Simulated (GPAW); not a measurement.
# GeSe (Fm-3m) in GPAW: a series of runs, part 2 of 2

GPAW 26.7.0.

### 3 Band structure, LDA

File run.py:

```python
from ase.dft.bandgap import bandgap
from ase.io import read, write
from ase.units import Bohr, GPa
from gpaw import GPAW, PW
from gpaw.elf import elf_from_dft_calculation

atoms = read('POSCAR')

calc = GPAW(mode=PW(600),
            xc='LDA',
            kpts={'size': (8, 8, 8), 'gamma': True},
            occupations={'name': 'fermi-dirac', 'width': 0.05},
            nbands=13,
            convergence={'density': 1e-05, 'energy': 1e-05},
            maxiter=150,
            txt='gpaw.txt')
atoms.calc = calc
energy = atoms.get_potential_energy()
forces = atoms.get_forces()
stress = atoms.get_stress()
calc.write('gs.gpw')
write('result.traj', atoms)
print(f'Energy: {energy:.6f} eV')
print('Forces (eV/A):')
print(forces.round(4))
print('Stress (GPa):', (stress / GPa).round(3))
print('Fermi level:', round(calc.get_fermi_level(), 4), 'eV')
print(f'Gap: {bandgap(calc)[0]:.4f} eV, direct: {bandgap(calc, direct=True)[0]:.4f} eV')

# fields on the real-space grid
write('density.cube', atoms, data=calc.get_pseudo_density() * Bohr**3)
write('potential.cube', atoms, data=calc.get_electrostatic_potential())
write('elf.cube', atoms, data=elf_from_dft_calculation(calc).data)

path = atoms.cell.bandpath('GXWKGLUWLK,UX', npoints=60, eps=1e-4)
bs_calc = calc.fixed_density(kpts=path, symmetry='off', nbands=23,
                             convergence={'bands': 'CBM+6.0', 'eigenstates': 1e-6}, txt='bands.txt')
bs = bs_calc.band_structure()
bs.write('bs.json')
print(f'Gap on the path: {bandgap(bs_calc)[0]:.4f} eV')
```

File POSCAR:

```
GeSe
1.0
    0.0000000000      2.8084536552      2.8084536552
    2.8084536552      0.0000000000      2.8084536552
    2.8084536552      2.8084536552      0.0000000000
Se Ge
1 1
Direct
    0.5000000000      0.5000000000      0.5000000000
    0.0000000000      0.0000000000      0.0000000000
```

Potentials or basis: the program's PAW data sets (release 1.2.1) made for this functional, pw.

Launch:

```console
$ OMP_NUM_THREADS=1 python run.py
```

The run converged. Its results:

```
Free energy             : -9.8178 eV
Pressure                : -3.6 GPa
Band gap on the k mesh  : 0.16 eV, direct
Band gap along the path : 0.16 eV, direct
```

Levels at the corners of the path, in eV from the valence-band top:
| point | band 3 | band 4 | band 5 | band 6 | band 7 | band 8 |
| --- | --- | --- | --- | --- | --- | --- |
| Γ | -2.24 | -2.24 | -2.24 | 4.07 | 4.07 | 4.07 |
| X | -6.34 | -4.10 | -4.10 | 2.84 | 5.61 | 5.61 |
| W | -5.44 | -5.44 | -0.88 | 1.12 | 5.53 | 5.53 |
| K | -5.86 | -3.56 | -3.03 | 3.54 | 3.61 | 5.27 |
| Γ | -2.24 | -2.24 | -2.24 | 4.07 | 4.07 | 4.07 |
| L | -2.00 | -2.00 | 0.00 | 0.16 | 0.65 | 0.65 |
| U | -5.86 | -3.56 | -3.03 | 3.54 | 3.61 | 5.27 |
| W | -5.44 | -5.44 | -0.88 | 1.12 | 5.53 | 5.53 |
| L | -2.00 | -2.00 | 0.00 | 0.16 | 0.65 | 0.65 |
| K | -5.86 | -3.56 | -3.03 | 3.54 | 3.61 | 5.27 |
| U | -5.86 | -3.56 | -3.03 | 3.54 | 3.61 | 5.27 |
| X | -6.34 | -4.10 | -4.10 | 2.84 | 5.61 | 5.61 |

### 4 Band structure, LDA, spin-orbit coupling, no magnetisation

Edit run.py of step 3 so:

```diff
@@ -1,6 +1,7 @@
+import numpy as np
 from ase.dft.bandgap import bandgap
 from ase.io import read, write
-from ase.units import Bohr, GPa
+from ase.units import GPa
 from gpaw import GPAW, PW
-from gpaw.elf import elf_from_dft_calculation
+from gpaw.spinorbit import soc_eigenstates
 
@@ -29,7 +30,2 @@
 
-# fields on the real-space grid
-write('density.cube', atoms, data=calc.get_pseudo_density() * Bohr**3)
-write('potential.cube', atoms, data=calc.get_electrostatic_potential())
-write('elf.cube', atoms, data=elf_from_dft_calculation(calc).data)
-
 path = atoms.cell.bandpath('GXWKGLUWLK,UX', npoints=60, eps=1e-4)
@@ -40 +36,7 @@
 print(f'Gap on the path: {bandgap(bs_calc)[0]:.4f} eV')
+
+soc = soc_eigenstates(bs_calc, theta=54.7, phi=45)
+np.savetxt('soc_bands.dat', soc.eigenvalues(), fmt='%.4f')
+mesh = soc_eigenstates('gs.gpw', theta=54.7, phi=45)
+np.savetxt('soc_mesh.dat', mesh.eigenvalues(), fmt='%.4f')
+print('Fermi level with spin-orbit coupling:', round(mesh.fermi_level, 4), 'eV')
```

POSCAR is that of step 3.

Potentials or basis: the program's PAW data sets (release 1.2.1) made for this functional, pw.

Launch:

```console
$ OMP_NUM_THREADS=1 python run.py
```

gpaw.txt:

```text
__  _  _
 | _ |_)|_||  |
 |__||  | ||/\| - 26.7.0

Input parameters:
  mode=PW(ecut=600.0),
  convergence={'density': 1e-05, 'energy': 1e-05},
  kpts=MonkhorstPack(size=(8, 8, 8), gamma=True),
  maxiter=150,
  nbands=13,
  occupations=Occupations(name='fermi-dirac', width=0.05),
  xc=XC(name='LDA')

Diagonalizing LCAO Hamiltonian
Converting LCAO to pw mode

                Se

       Ge

Atoms  # Å, Bohr magnetons
|   | symbol |        x |        y |        z |    initial magnetic moments |
|---|--------|----------|----------|----------|-----------------------------|
| 0 |     Se | 2.808454 | 2.808454 | 2.808454 | ( 0.0000,  0.0000,  0.0000) |
| 1 |     Ge | 0.000000 | 0.000000 | 0.000000 | ( 0.0000,  0.0000,  0.0000) |

Unit cell  # Å
| periodic |        x |        y |        z |  lengths |    angles |
|----------|----------|----------|----------|----------|-----------|
|      yes | 0.000000 | 2.808454 | 2.808454 | 3.971753 | 60.000000 |
|      yes | 2.808454 | 0.000000 | 2.808454 | 3.971753 | 60.000000 |
|      yes | 2.808454 | 2.808454 | 0.000000 | 3.971753 | 60.000000 |
[... 206 lines left out ...]
  Entropy:          -0.000717
  Spinorbit:         0.000000
  ----------------------------
  Free energy:      -9.817811
  Extrapolated:     -9.817453

dipole moment: (-18.560506, -18.560506, -18.560506)  # |e|*Ang

Fermi level: 6.569
Eigenvalues  # (at kpt = [0.000, 0.000, 0.000])
| band index |      eig [eV] | occ [0-2] |
|------------|---------------|-----------|
|          0 |        -8.388 |     2.000 |
|          1 |         0.925 |     2.000 |
|          2 |         4.251 |     2.000 |
|          3 |         4.251 |     2.000 |
|          4 |         4.251 |     2.000 |
|          5 |        10.558 |     0.000 |
|          6 |        10.558 |     0.000 |
|          7 |        10.558 |     0.000 |
|          8 |        12.547 |     0.000 |
|          9 |        12.547 |     0.000 |
|         10 |        12.547 |     0.000 |
|         11 |        14.971 |     0.000 |
|         12 |        14.974 |     0.000 |

Gap: 0.161 eV
Transition (v -> c):
  (s=0, k=28, n=4, [0.50, 0.50, 0.50]) -> (s=0, k=28, n=5, [0.50, 0.50, 0.50])
No difference between direct/indirect transitions

Forces  # eV/Ang
|        x |        y |        z |
|----------|----------|----------|
| -0.00000 |  0.00000 |  0.00000 |  # Se   0
|  0.00000 | -0.00000 | -0.00000 |  # Ge   1

Stress tensor  # eV/Ang^3
|        x |         y |         z |
|----------|-----------|-----------|
| 0.022641 |  0.000000 |  0.000000 |
| 0.000000 |  0.022641 | -0.000000 |
| 0.000000 | -0.000000 |  0.022641 |

# Writing to gs.gpw (mode='')
```

stdout:

```text
Energy: -9.817453 eV
Forces (eV/A):
[[-0.  0.  0.]
 [ 0. -0. -0.]]
Stress (GPa): [ 3.627  3.627  3.627 -0.     0.     0.   ]
Fermi level: 6.5685 eV
Gap: 0.1610 eV, direct: 0.1610 eV
Gap on the path: 0.1610 eV
Fermi level with spin-orbit coupling: 6.5669 eV
```

Hardware: 1 thread of Arm Neoverse V1, shared host.

Results:

```yaml
Free_energy: -9.8178 eV
Pressure: -3.6 GPa
Band_gap_on_the_k_mesh: 0.19 eV, direct
Band_gap_along_the_path: 0.19 eV, direct
```

Levels at the corners of the path, in eV from the valence-band top:
| point | band 6 | band 7 | band 8 | band 9 | band 10 | band 11 | band 12 | band 13 | band 14 | band 15 |
| --- | --- | --- | --- | --- | --- | --- | --- | --- | --- | --- |
| Γ | -2.50 | -2.08 | -2.08 | -2.08 | -2.08 | 3.80 | 3.80 | 4.23 | 4.23 | 4.23 |
| X | -6.32 | -4.20 | -4.20 | -3.98 | -3.98 | 2.85 | 2.85 | 5.44 | 5.44 | 5.81 |
| W | -5.47 | -5.38 | -5.38 | -0.87 | -0.87 | 1.13 | 1.13 | 5.48 | 5.48 | 5.63 |
| K | -5.85 | -3.57 | -3.57 | -3.00 | -3.00 | 3.46 | 3.46 | 3.72 | 3.72 | 5.28 |
| Γ | -2.50 | -2.08 | -2.08 | -2.08 | -2.08 | 3.80 | 3.80 | 4.23 | 4.23 | 4.23 |
| L | -2.13 | -1.84 | -1.84 | 0.00 | 0.00 | 0.19 | 0.19 | 0.60 | 0.60 | 0.75 |
| U | -5.85 | -3.57 | -3.57 | -3.00 | -3.00 | 3.46 | 3.46 | 3.72 | 3.72 | 5.28 |
| W | -5.47 | -5.38 | -5.38 | -0.87 | -0.87 | 1.13 | 1.13 | 5.48 | 5.48 | 5.63 |
| L | -2.13 | -1.84 | -1.84 | 0.00 | 0.00 | 0.19 | 0.19 | 0.60 | 0.60 | 0.75 |
| K | -5.85 | -3.57 | -3.57 | -3.00 | -3.00 | 3.46 | 3.46 | 3.72 | 3.72 | 5.28 |
| U | -5.85 | -3.57 | -3.57 | -3.00 | -3.00 | 3.46 | 3.46 | 3.72 | 3.72 | 5.28 |
| X | -6.32 | -4.20 | -4.20 | -3.98 | -3.98 | 2.85 | 2.85 | 5.44 | 5.44 | 5.81 |

Caveat: spin-orbit coupling was added after a scalar SCF, so levels and gaps hold it while energy, forces, pressure and moments don't; this program's spin-orbit splittings come out too wide for heavy elements.

### 5 Overview

```csv
task,level,potentials or basis,spin,k mesh,cutoff (eV),smearing,response ecut,response k mesh,response bands,kernels,coarser k mesh,gap on the mesh (eV),pressure (GPa)
dielectric tensor,PBE,"GPAW PAW data sets (gpaw-data 1.2.1), pw",off,7 × 7 × 7,450,fermi-dirac 0.001 eV,80 eV,21 × 21 × 21,25,"["RPA", "ALDA_X", "LR0.1"]",15 × 15 × 15,-,-
band structure,LDA,"the program's PAW data sets (release 1.2.1) made for this functional, pw",off,8 × 8 × 8,600,fermi-dirac 0.05 eV,-,-,-,-,-,0.16,-3.6
band structure,LDA,"the program's PAW data sets (release 1.2.1) made for this functional, pw","SOC, no magnetisation",8 × 8 × 8,600,fermi-dirac 0.05 eV,-,-,-,-,-,0.19,-3.6
```

Alike in all rows: cell as given.

Caveats: the dielectric constant isn't converged in the k mesh (some runs); the long-wavelength limit can be off by a per cent or two (some runs); spin-orbit coupling was added after a scalar SCF, so levels and gaps hold it while energy, forces, pressure and moments don't (some runs); this program's spin-orbit splittings come out too wide for heavy elements (some runs).

Absolute energies hang on the potentials; compare differences alone.
